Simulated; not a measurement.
The system is TiAs.

```
As Ti
1.0
     3.68019    0.00000    0.00000
    -1.84009    3.18714    0.00000
     0.00000    0.00000    6.02367
As Ti
2 2
Cartesian
  0.0000 2.1248 1.5059
  1.8401 1.0624 4.5178
  0.0000 0.0000 0.0000
  0.0000 0.0000 3.0118
```

The cell is a database's computed one.

Base run:

```yaml
Program: an electronic-structure code
Functional: PBEsol
Potentials_or_basis: built-in PAW
Cutoff: 420 eV
Density_cutoff: 1680 eV
k_mesh: 8 × 8 × 5
Occupations: fermi-dirac, width 0.05 eV
Spin: no spin polarisation
Hubbard_terms: Ti d U = 3 eV
```

Its results: band gap on the k mesh none (metal or under the smearing width); pressure -0.3 GPa.

Problem. After a change of settings the same cell gave: band gap on the k mesh none (metal or under the smearing width); pressure -1.6 GPa. Which change was it?
A. hubbard terms from Ti d U = 3 eV to none; hubbard projectors from ortho-atomic (the default) to none
B. functional from PBEsol to BLYP; hubbard terms from Ti d U = 3 eV to none; hubbard projectors from ortho-atomic (the default) to none
C. functional from PBEsol to r2SCAN; cutoff from 420 eV to 500 eV; density cutoff from 1680 eV to 2000 eV; hubbard terms from Ti d U = 3 eV to Ti d U = 4 eV
D. hubbard terms from Ti d U = 3 eV to Ti d U = 2 eV

Solution. D.

Caveats: U without spin polarisation on a metal has little footing; the PAW data sets come from PBE, with cores solved anew for the run's functional, which leaves a small shift of forces and pressure; the U is typed as a test and isn't derived for this compound.

Not every run made on this cell is shown here.

Timing: 12 timed runs behind this (inputs of 4 atoms) took 7.5 to 17 s of wall time each (median 12 s), on 1 to 2 threads of various Arm Neoverse and Intel Xeon processors. For example: BLYP band structure, 7.5 s on one thread; PBEsol+U band structure (4 runs), 8.9 to 9.3 s each on 2 threads; PBEsol band structure, 9.9 s on 2 threads; r2SCAN band structure, 14 s on 2 threads. This isn't a like-for-like benchmark. The hosts were shared with other jobs. The program was a development build.
